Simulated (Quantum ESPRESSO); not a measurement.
# IrPt: equation of state with LDA

IrPt:

```
CELL_PARAMETERS angstrom
1.39242 0.80392 4.49970
-1.39242 0.80392 4.49970
0.00000 -1.60783 4.49970
ATOMIC_POSITIONS crystal
Pt 0.50000 0.50000 0.50000
Ir 0.00000 0.00000 0.00000
```

The cell comes from a database or a generator and needn't be the stable form of this composition.

```json
{
 "Program": "Quantum ESPRESSO 7.5",
 "Task": "equation of state",
 "Functional": "LDA",
 "Potentials or basis": "GBRV 1.5 LDA",
 "Cutoff": "612 eV",
 "Density cutoff": "4898 eV",
 "k mesh": "11 × 11 × 11",
 "Occupations": "fermi-dirac, width 0.05 eV",
 "Spin": "no spin polarisation",
 "Form of the LDA correlation": "PZ81",
 "Mixing beta": "0.5",
 "Most SCF iterations": "120",
 "SCF threshold": "4e-10 Ry"
}
```

```yaml
Equilibrium_volume: 14.30 Å³/atom
Bulk_modulus_at_fixed_shape_and_positions: 355 GPa
Pressure_derivative_of_the_bulk_modulus: 5.2
```

Energy against volume, from the lowest point:
| volume (Å³/atom) | energy (meV/atom) |
| --- | --- |
| 14.204 | 0.00 |
| 14.506 | 2.70 |
| 14.809 | 18.34 |
| 15.111 | 45.33 |
| 15.413 | 82.23 |
| 15.715 | 127.81 |
| 16.017 | 180.98 |

All runs of the series together: 8 min on 2 threads of Arm Neoverse V1, on a shared host.

Caveat: the cell was scaled at fixed shape and fractional positions, which overstates the stiffness of a crystal with free parameters, most of all of layers and chains. The run has no spin-orbit coupling, so splittings on Ir, Pt are missing.
